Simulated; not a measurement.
The system is LaTiO3.

```
La Ti O
1.0
     3.92000    0.00000    0.00000
     0.00000    3.92000    0.00000
     0.00000    0.00000    3.92000
La Ti O
1 1 3
Direct
  0.00000 0.00000 0.00000
  0.50000 0.50000 0.50000
  0.50000 0.00000 0.50000
  0.00000 0.50000 0.50000
  0.50000 0.50000 0.00000
```

Measurements of this composition are mostly on another form, of space group No. 62.

| Property | Result |
| --- | --- |
| Program | unnamed code |
| Task | relaxation of cell and atoms |
| Functional | PBEsol |
| Potentials or basis | built-in PAW |
| Cutoff | 420 eV (not typed: the program's choice for these potentials) |
| k mesh | 7 × 7 × 7 |
| Occupations | fermi-dirac, width 0.05 eV |
| Spin | no spin polarisation |
| Hubbard terms | La f U = 8 eV, Ti d U = 8 eV |

At the start: volume 12.05 Å³/atom.

Q: How do energy, volume and symmetry change on relaxing?

A: It ends after 6 steps and the volume is 12.29 Å³/atom (+2.0 %); space group Pm-3m (No. 221, to 0.05 Å).

The path:
```
step  energy change (eV)  largest force (eV/Å)  volume (Å³)
   1              0.0000                0.0000        60.24
   2             -0.0096                0.0000        61.47
   3             -0.0098                0.0000        61.42
   4             -0.0148                0.0000        61.42
   5             -0.0146                0.0000        61.46
   6             -0.0149                0.0000        61.46
```

Final structure:
```
CELL_PARAMETERS angstrom
3.94646 0.00000 0.00000
0.00000 3.94646 0.00000
0.00000 0.00000 3.94646
ATOMIC_POSITIONS crystal
La 0.00000 0.00000 0.00000
Ti 0.50000 0.50000 0.50000
O 0.50000 0.00000 0.50000
O 0.00000 0.50000 0.50000
O 0.50000 0.50000 0.00000
```

Caveat: the magnetic or orbital state may not be the lowest; the plane-wave basis is chosen anew once the cell has moved, so the energies of steps on either side of that aren't comparable; the pressure holds a Pulay correction of +0.6 GPa for the finite cutoff; an odd number of electrons without spin polarisation forces a metal; a magnetic or distorted state may lie lower; U without spin polarisation on a metal has little footing; the PAW data sets come from PBE, with cores solved anew for the run's functional, which leaves a small shift of forces and pressure.

Timing: the PBEsol+U cell relaxation behind this (5 atoms in its input) took 6.7 s (wall time) on 2 threads of Intel Xeon 6975P-C (Granite Rapids), with a peak memory of 0.46 GiB. Command: `dft run input.yaml --threads 2 --pin off --max-ram 5632MiB --backend cpu --events-out ev --progress --plain --runs-dir out`. The host was shared, and the program was a development build.
